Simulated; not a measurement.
**Compressing Br$_{2}$Cl$_{3}$: a fit and a missing row**

Br$_{2}$Cl$_{3}$, R-3m, a = 8.613 Å, c = 9.487 Å. The structure is a Materials Project entry; whether it is the stable form wasn't checked. The program: PBE+D3(BJ), PAW, 420 eV, Γ-centred 6×6×6 mesh on 5 atoms, Gaussian smearing 0.10 eV; no spin polarisation. Shape and atoms are relaxed at each volume; pressure is positive in compression.

```tsv
V (Å³/atom)	P (GPa)
35.753	?
36.972	0.28
38.191	0.17
39.410	0.08
40.628	0.00
41.847	-0.05
43.066	-0.10
44.691	-0.16
```

Take V0 = 40.628 Å³/atom, fit the third-order Birch–Murnaghan form to the other rows, and predict the missing pressure.

With the Eulerian strain f = ½[(V0/V)^(2/3) − 1] and y = P/[3f(1 + 2f)^(5/2)], the form is the line y = B0 + 1.5 B0 (B0′ − 4) f. Rows (f, y): 0.03244, 2.46; 0.02105, 2.43; 0.01025, 2.47; -0.00976, 1.79; -0.01905, 1.93; -0.03078, 2.03. Means f = 0.0006917, y = 2.1850; Σ(Δf)² = 0.003003, ΣΔfΔy = 0.03048; the slope is their ratio. y = 2.178 + 10.15 f GPa, so B0 = 2.2 GPa and B0′ = 4 + 2 × (10.15)/(3 × 2.178) = 7.11. At V = 35.753, f = 0.04448, y = 2.629 and P = 0.43 GPa. The run gave 0.41 GPa, so the fit is 0.02 GPa too high, a small miss on the scale of the series. For so soft a crystal pressures to 0.01 GPa are coarse: rounding alone can shift a y by 0.18 GPa, so B0′ is rough.

The cell has an odd number of electrons and ran without spin polarisation, so a magnetic or disproportionated state may lie lower.

Wall time of the runs with 5 atoms in the input, where recorded: PBE+D3(BJ) cell relaxation, 17 s; PBE+D3(BJ) fixed-volume relaxation (7 runs), 26 to 34 s each. They ran on one thread (processor not recorded). Each time covers all that its run computed. The program was a development build.
